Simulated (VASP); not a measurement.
# InAs (P6_3mc) in VASP: notebook, part 3 of 3

VASP 6.6.1. The steps go on from the part before.

## Step 6: Single point, PBE

INCAR reads:

```
ALGO = Normal ; EDIFF = 1E-6
ENCUT = 520 ; GGA = PE
ISIF = 2 ; ISMEAR = 0
LASPH = True ; LCHARG = False
LREAL = False ; LWAVE = False
NELM = 100 ; PREC = Accurate
SIGMA = 0.022
```

KPOINTS reads:

```
k-points
0
Gamma
  7 7 4
```

POSCAR reads:

```
InAs
1.0
    4.3113997005      0.0000000000      0.0000000000
   -2.1556998503      3.7337816665      0.0000000000
    0.0000000000      0.0000000000      7.0887855800
In As
2 2
Direct
    0.3333333333      0.6666666667      0.0005881400
    0.6666666667      0.3333333333      0.5005881400
    0.3333333333      0.6666666667      0.3749118600
    0.6666666667      0.3333333333      0.8749118600
```

Potentials or basis: VASP PAW PBE potentials, release 64 (In_d, As).

Command:

```console
$ cat potpaw_PBE.64/In_d/POTCAR potpaw_PBE.64/As/POTCAR > POTCAR
$ mpirun -np 1 vasp_std > vasp.out
```

OUTCAR:

```text
EDIFF = 1E-6
   ENCUT = 520
   GGA = PE
   ISIF = 2
   ISMEAR = 0
   LASPH = True
   LREAL = False
   NELM = 100
   PREC = Accurate

 ion  position               nearest neighbor table
   1  0.333  0.667  0.001-   4 2.64   4 2.64   4 2.64   3 2.65
   2  0.667  0.333  0.501-   3 2.64   3 2.64   3 2.64   4 2.65
   3  0.333  0.667  0.375-   2 2.64   2 2.64   2 2.64   1 2.65
   4  0.667  0.333  0.875-   1 2.64   1 2.64   1 2.64   2 2.65

  LATTYP: Found a hexagonal cell.
 ALAT       =     4.3113997005
 C/A-ratio  =     1.6441958697

  Lattice vectors:

 A1 = (   4.3113997005,   0.0000000000,   0.0000000000)
 A2 = (  -2.1556998503,   3.7337816665,   0.0000000000)
 A3 = (   0.0000000000,   0.0000000000,   7.0887855800)

Analysis of symmetry for initial positions (statically):
=====================================================================
 Subroutine PRICEL returns:
 Original cell was already a primitive cell.

 Routine SETGRP: Setting up the symmetry group for a
 hexagonal supercell.

 Subroutine GETGRP returns: Found 12 space group operations
 (whereof  6 operations were pure point group operations)
 out of a pool of 24 trial point group operations.

The static configuration has the point symmetry C_3v.
 The point group associated with its full space group is C_6v.

Analysis of symmetry for dynamics (positions and initial velocities):
=====================================================================
 Subroutine PRICEL returns:
 Original cell was already a primitive cell.

 Routine SETGRP: Setting up the symmetry group for a
 hexagonal supercell.

 Subroutine GETGRP returns: Found 12 space group operations
 (whereof  6 operations were pure point group operations)
 out of a pool of 24 trial point group operations.

The dynamic configuration has the point symmetry C_3v.
 The point group associated with its full space group is C_6v.

[... 118 lines left out ...]
   IALGO  =     38    algorithm
   IMIX   =      4    mixing-type and parameters
     AMIX     =   0.40;   BMIX     =  1.00
     AMIX_MAG =   1.60;   BMIX_MAG =  1.00
  volume/ion in A,a.u.               =      28.53       192.52
  Fermi-wavevector in a.u.,A,eV,Ry     =   1.114455  2.106015 16.898580  1.242011
  Thomas-Fermi vector in A             =   2.251050
   LORBIT       =      0    0 simple, 1 ext, 2 COOP (PROOUT), +10 PAW based schemes
   GGA     = PE    functional components
   LHFCALC =     F    Hartree Fock is set to
   AEXX    =    0.0000 exact exchange contribution
   IVDW    =     0    specifies the selected vdW correction
   LEPSILON=     F    determine dielectric tensor
   LRPA    =     F    only Hartree local field effects (RPA)
 non-spin polarized calculation
 Gauss-broadening in eV      SIGMA  =   0.02
  energy-cutoff  :      520.00
  volume of cell :      114.11
 maximum number of plane-waves:      3091
   NGX = 17   NGY = 17   NGZ = 27

 number of electron      36.0000008 magnetization

 Free energy of the ion-electron system (eV)
  ---------------------------------------------------
  ext. energy  EPLUGINS =         0.00000000
  ---------------------------------------------------
  free energy    TOTEN  =       -15.37077647 eV

  energy without entropy =      -15.37064981  energy(sigma->0) =      -15.37071314

 E-fermi :   4.2454     XC(G=0):  -8.9481

 val. band max:        4.2454299297   @ k =   0.0000   0.0000   0.0000
 cond. band min:       4.2454299589   @ k =   0.0000   0.0000   0.0000
 fundamental gap:      0.0000000292
 Fermi energy:         4.2454299442

 k-point     1 :       0.0000    0.0000    0.0000
  band No.  band energies     occupation
      1     -10.2477      2.00000
      2     -10.1396      2.00000
      3     -10.1355      2.00000
      4     -10.1355      2.00000
      5     -10.1178      2.00000
      6     -10.1178      2.00000
[... 589 lines left out ...]
     21       8.8220      0.00000
     22       8.8220      0.00000

------------------------ aborting loop because EDIFF is reached ----------------------------------------

  FORCE on cell =-STRESS in cart. coord.  units (eV):
  Direction    XX          YY          ZZ          XY          YZ          ZX
  --------------------------------------------------------------------------------------
  -------------------------------------------------------------------------------------
  Total        1.4523775      1.4523775      1.4027990     -0.0000000      0.0000000      0.0000000
  in kB       20.3915884     20.3915884     19.6954987     -0.0000000      0.0000000      0.0000000
  external PRESSURE =      20.1595585 kB  Pullay stress =       0.0000000 kB

 VOLUME and BASIS-vectors are now :
 -----------------------------------------------------------------------------
  energy-cutoff  :      520.00
  volume of cell :      114.11
      direct lattice vectors                 reciprocal lattice vectors
     4.311399700  0.000000000  0.000000000     0.231943236  0.133912490  0.000000000
    -2.155699850  3.733781667  0.000000000     0.000000000  0.267824980  0.000000000
     0.000000000  0.000000000  7.088785580     0.000000000  0.000000000  0.141067887

 POSITION                                       TOTAL-FORCE (eV/Angst)
 -----------------------------------------------------------------------------------
     -0.00000      2.48919      0.00417        -0.000000     -0.000000      0.010226
      2.15570      1.24459      3.54856         0.000000      0.000000      0.010226
     -0.00000      2.48919      2.65767        -0.000000      0.000000     -0.010226
      2.15570      1.24459      6.20206         0.000000     -0.000000     -0.010226
 -----------------------------------------------------------------------------------
    total drift:                               -0.000000      0.000000      0.000316

  FREE ENERGIE OF THE ION-ELECTRON SYSTEM (eV)
  ---------------------------------------------------
  free  energy   TOTEN  =       -15.3707764668 eV

  energy  without entropy=      -15.3706498120  energy(sigma->0) =      -15.37071314
```

OSZICAR:

```text
N       E                     dE             d eps       ncg     rms          rms(c)
DAV:   1     0.297370559450E+03    0.29737E+03   -0.16906E+04  1056   0.181E+03
DAV:   2     0.140166067716E+02   -0.28335E+03   -0.27849E+03  1074   0.412E+02
DAV:   3    -0.148233754415E+02   -0.28840E+02   -0.28224E+02  1320   0.147E+02
DAV:   4    -0.158684115683E+02   -0.10450E+01   -0.10431E+01  1194   0.311E+01
DAV:   5    -0.159118938686E+02   -0.43482E-01   -0.43475E-01  1598   0.585E+00    0.633E+00
DAV:   6    -0.154078300198E+02    0.50406E+00   -0.11049E+00  1422   0.145E+01    0.337E+00
DAV:   7    -0.153701029900E+02    0.37727E-01   -0.47901E-01  1662   0.468E+00    0.923E-01
DAV:   8    -0.153697517570E+02    0.35123E-03   -0.55180E-02  1484   0.301E+00    0.377E-01
DAV:   9    -0.153700940351E+02   -0.34228E-03   -0.55837E-03  1606   0.118E+00    0.170E-01
DAV:  10    -0.153706242676E+02   -0.53023E-03   -0.71753E-04  1126   0.174E-01    0.743E-02
DAV:  11    -0.153707756091E+02   -0.15134E-03   -0.33760E-04  1274   0.188E-01    0.424E-02
DAV:  12    -0.153707728637E+02    0.27454E-05   -0.17820E-05  1260   0.345E-02    0.177E-02
DAV:  13    -0.153707763587E+02   -0.34951E-05   -0.20146E-05  1034   0.283E-02    0.463E-03
DAV:  14    -0.153707764668E+02   -0.10805E-06   -0.30136E-06  1044   0.143E-02
   1 F= -.15370776E+02 E0= -.15370713E+02  d E =-.126655E-03
```

stdout:

```text
POSCAR found type information on POSCAR InAs
 POSCAR found :  2 types and       4 ions
 scaLAPACK will be used
 LDA part: xc-table for (Slater+PW92), standard interpolation
 POSCAR, INCAR and KPOINTS ok, starting setup
 FFT: planning ... GRIDC
 FFT: planning ... GRID_SOFT
 FFT: planning ... GRID
 WAVECAR not read
 entering main loop
```

Wall time 43 s (1 thread of Intel Xeon Platinum 8259CL at 2.50GHz (Skylake/Cascade Lake), shared host); peak memory 0.24 GiB.

Results:

```yaml
Free_energy: -15.3708 eV
Pressure: 2.0 GPa
Largest_force: 0.010 eV/Å
Band_gap_on_the_k_mesh: none (metal or under the smearing width)
```

Forces on the atoms (eV/Å):
```
In   0.000  0.000  0.010
In   0.000  0.000  0.010
As   0.000  0.000 -0.010
As   0.000  0.000 -0.010
```

Caveat: this crystal is a semiconductor, whose small gap the functional closes, so the metal is an error of the method.

## Step 7: The runs side by side

| task | level | potentials or basis | cell | cutoff (eV) | smearing | gap on the mesh (eV) | pressure (GPa) | relaxed volume (Å³/atom) | largest force (eV/Å) |
| --- | --- | --- | --- | --- | --- | --- | --- | --- | --- |
| single point | PBE | VASP PAW PBE potentials, release 64 (In_d, As) | as given | 520 | gaussian 0.011 eV | none | 2.0 | - | 0.01 |
| relaxation of cell and atoms | PBE | VASP PAW PBE potentials, release 64 (In_d, As) | relaxed | 600 | fermi-dirac 0.05 eV | none | 0.0 | 29.64 | 0.01 |
| relaxation of cell and atoms | LDA | VASP PAW LDA potentials, release 64 (In_d, As) | relaxed | 600 | fermi-dirac 0.05 eV | none | 0.0 | 27.43 | 0.01 |
| relaxation of cell and atoms | PBEsol | VASP PAW PBE potentials, release 64 (In_d, As) | relaxed | 600 | fermi-dirac 0.05 eV | none | 0.0 | 28.25 | - |
| single point | PBE | VASP PAW PBE potentials, release 64 (In_d, As) | as given | 520 | gaussian 0.022 eV | none | 2.0 | - | 0.01 |

Alike in all rows: no spin polarisation; k mesh 7 × 7 × 4.

Caveats: this crystal is a semiconductor, whose small gap the functional closes, so the metal is an error of the method; the PAW data sets were made with another functional, which shifts forces and pressure a little (some runs).

Absolute energies hang on the potentials; compare differences alone.
